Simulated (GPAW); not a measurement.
Write an ASE script for GPAW 26.7.0 that does the following.

```
Task                : band structure
Functional          : PBE
Potentials or basis : GPAW PAW data sets (gpaw-data 1.2.1), newer versions
Cutoff              : 600 eV
Basis               : pw
k mesh              : 6 × 6 × 2
Occupations         : fermi-dirac, width 0.05 eV
Spin                : no spin polarisation
Maxiter             : 150
Band path           : GMKGALHA,LM,KH
Band points         : 80
Data set            : S v3
```

The structure of TaS2 lies in TaS2.cif:

```cif
data_TaS2
_cell_length_a 3.33852022
_cell_length_b 3.33852022
_cell_length_c 12.55107349
_cell_angle_alpha 90.00000000
_cell_angle_beta 90.00000000
_cell_angle_gamma 120.00000000
_space_group_name_H-M_alt 'P6_3/mmc'
_space_group_name_Hall '-P 6c 2c'
_space_group_IT_number 194
loop_
_space_group_symop_operation_xyz
'x,y,z'
'-x,-y,-z'
'x-y,x,z+1/2'
'-x+y,-x,-z+1/2'
'-y,x-y,z'
'y,-x+y,-z'
'-x,-y,z+1/2'
'x,y,-z+1/2'
'-x+y,-x,z'
'x-y,x,-z'
'y,-x+y,z+1/2'
'-y,x-y,-z+1/2'
'-y,-x,-z+1/2'
'y,x,z+1/2'
'-x,-x+y,-z'
'x,x-y,z'
'-x+y,y,-z+1/2'
'x-y,-y,z+1/2'
'y,x,-z'
'-y,-x,z'
'x,x-y,-z+1/2'
'-x,-x+y,z+1/2'
'x-y,-y,-z'
'-x+y,y,z'
loop_
_atom_site_label
_atom_site_type_symbol
_atom_site_symmetry_multiplicity
_atom_site_Wyckoff_symbol
_atom_site_fract_x
_atom_site_fract_y
_atom_site_fract_z
_atom_site_occupancy
Ta1 Ta 2 b 0.0000000000 0.0000000000 0.7500000000 1
S1 S 4 f 0.3333333333 0.6666666667 0.3734672200 1
```

The cell is a database's computed one.

One way to write it, as run:

run.py

```python
from ase.dft.bandgap import bandgap
from ase.io import read, write
from ase.units import GPa
from gpaw import GPAW, PW

atoms = read('TaS2.cif')

calc = GPAW(mode=PW(600),
            xc='PBE',
            kpts={'size': (6, 6, 2), 'gamma': True},
            occupations={'name': 'fermi-dirac', 'width': 0.05},
            setups={'S': 'v3'},
            nbands=-20,
            convergence={'density': 1e-05, 'energy': 1e-05},
            maxiter=150,
            txt='gpaw.txt')
atoms.calc = calc
energy = atoms.get_potential_energy()
forces = atoms.get_forces()
stress = atoms.get_stress()
calc.write('gs.gpw')
write('result.traj', atoms)
print(f'Energy: {energy:.6f} eV')
print('Forces (eV/A):')
print(forces.round(4))
print('Stress (GPa):', (stress / GPa).round(3))
print('Fermi level:', round(calc.get_fermi_level(), 4), 'eV')
print(f'Gap: {bandgap(calc)[0]:.4f} eV, direct: {bandgap(calc, direct=True)[0]:.4f} eV')

path = atoms.cell.bandpath('GMKGALHA,LM,KH', npoints=80, eps=1e-4)
bs_calc = calc.fixed_density(kpts=path, symmetry='off', nbands=-38,
                             convergence={'bands': 'CBM+6.0', 'eigenstates': 1e-6}, txt='bands.txt')
bs = bs_calc.band_structure()
bs.write('bs.json')
print(f'Gap on the path: {bandgap(bs_calc)[0]:.4f} eV')
```

Potentials or basis: GPAW PAW data sets (gpaw-data 1.2.1), newer versions, pw.

Run with:

```bash
$ OMP_NUM_THREADS=1 python run.py
```

Results of the run:

```yaml
Pressure: 1.8 GPa
Largest_force: 0.293 eV/Å
Band_gap_along_the_path: none (metal or under the smearing width)
```

Caveat: the k mesh is coarse (spacing up to 0.36 Å⁻¹), so the values aren't converged; spin-orbit coupling is left out, which moves the levels of the heavy elements; this functional lacks dispersion, which binds the layers, so the pressure and a relaxed spacing across them are unreliable.

Wall time 2.1 min on 1 thread of Intel(R) Xeon(R) 6975P-C (Granite Rapids), on a shared host, peak memory 0.7 GiB.
